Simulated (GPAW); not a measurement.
Set up this calculation in GPAW 26.7.0, as an ASE script.

```yaml
Task: stm
Functional: WC
Potentials_or_basis: PAW data sets generated in the run's folder for this functional
Cutoff: 580 eV
Basis: pw
k_mesh: 6 × 6 × 1
Occupations: fermi-dirac, width 0.05 eV
Spin: no spin polarisation
Maxiter: 100
Dipole_layer: yes
Bias: -0.5
Tip_height: 2.5
Symmetry: point_group=False
```

The structure of Zn2Ir3 lies in Zn2Ir3.xyz:

```xyz
5
Lattice="2.7771790596 0.0000000000 0.0000000000 -1.3885895298 2.4051076165 0.0000000000 0.0000000000 0.0000000000 23.3277241400" Properties=species:S:1:pos:R:3 pbc="T T T"
Ir     0.0000000000      0.0000000000      7.5000000000
Zn     1.3885895298      0.8017025549      9.5819310350
Ir     0.0000000000      0.0000000000     11.6638620700
Zn     1.3885895298      0.8017025549     13.7457931050
Ir     0.0000000000      0.0000000000     15.8277241400
```

The cell isn't the ideal one: the (0 0 1) slab of ZnIr, cut from the database cell, not relaxed.

These files were run (other wordings do the same):

run.py

```python
import numpy as np
from ase.dft.bandgap import bandgap
from ase.dft.stm import STM
from ase.io import read, write
from gpaw import GPAW, PW, setup_paths

setup_paths.insert(0, '.')

atoms = read('Zn2Ir3.xyz')
atoms.pbc = (True, True, False)

calc = GPAW(mode=PW(580),
            xc='WC',
            kpts={'size': (6, 6, 1), 'gamma': True},
            occupations={'name': 'fermi-dirac', 'width': 0.05},
            nbands=73,
            convergence={'density': 1e-05, 'energy': 1e-05, 'bands': 'CBM+2.0'},
            maxiter=100,
            poissonsolver={'dipolelayer': 'xy'},
            symmetry={'point_group': False},
            txt='gpaw.txt')
atoms.calc = calc
energy = atoms.get_potential_energy()
forces = atoms.get_forces()
calc.write('gs.gpw')
write('result.traj', atoms)
print(f'Energy: {energy:.6f} eV')
print('Forces (eV/A):')
print(forces.round(4))
print('Fermi level:', round(calc.get_fermi_level(), 4), 'eV')
print(f'Gap: {bandgap(calc)[0]:.4f} eV, direct: {bandgap(calc, direct=True)[0]:.4f} eV')

v = calc.get_electrostatic_potential().mean(axis=(0, 1))
z = np.arange(len(v)) * atoms.cell[2, 2] / len(v)
ef = calc.get_fermi_level()
np.savetxt('planar.dat', np.c_[z, v], fmt='%.4f')
below, above = np.interp([1.5, atoms.cell[2, 2] - 1.5], z, v) - ef
print(f'Work functions: bottom {below:.4f} eV, top {above:.4f} eV')
print('Dipole moment:', *calc.get_dipole_moment().round(5), 'e A')

atoms.calc = calc
stm = STM(atoms)
bias, ztip = -0.5, atoms.positions[:, 2].max() + 2.5
current = stm.get_averaged_current(bias, ztip)
x, y, height = stm.scan(bias, current)
np.savetxt('stm_height.dat', height - atoms.positions[:, 2].max(), fmt='%.3f')
x, y, image = stm.scan2(bias, ztip)
np.savetxt('stm_current.dat', image / image.mean(), fmt='%.3f')
print(f'Corrugation at constant current: {np.ptp(height):.4f} A')
```

Potentials or basis: PAW data sets generated in the run's folder for this functional, pw.

Launch:

```bash
$ gpaw-setup -f WC Ir Zn
$ OMP_NUM_THREADS=1 python run.py
```

Results of the run:

The largest force is 0.410 eV/Å. The band gap on the k mesh is none (metal or under the smearing width). The dipole across the slab is 0.00 e·Å. The work function of the upper face is 5.49 eV and the work function of the lower face is 5.49 eV.

Caveat: the k mesh is coarse (spacing up to 0.44 Å⁻¹), so the values aren't converged.

It took 5.8 min on 1 thread of Intel(R) Xeon(R) Platinum 8375C CPU @ 2.90GHz (Ice Lake), on a shared host, peak memory 0.33 GiB.
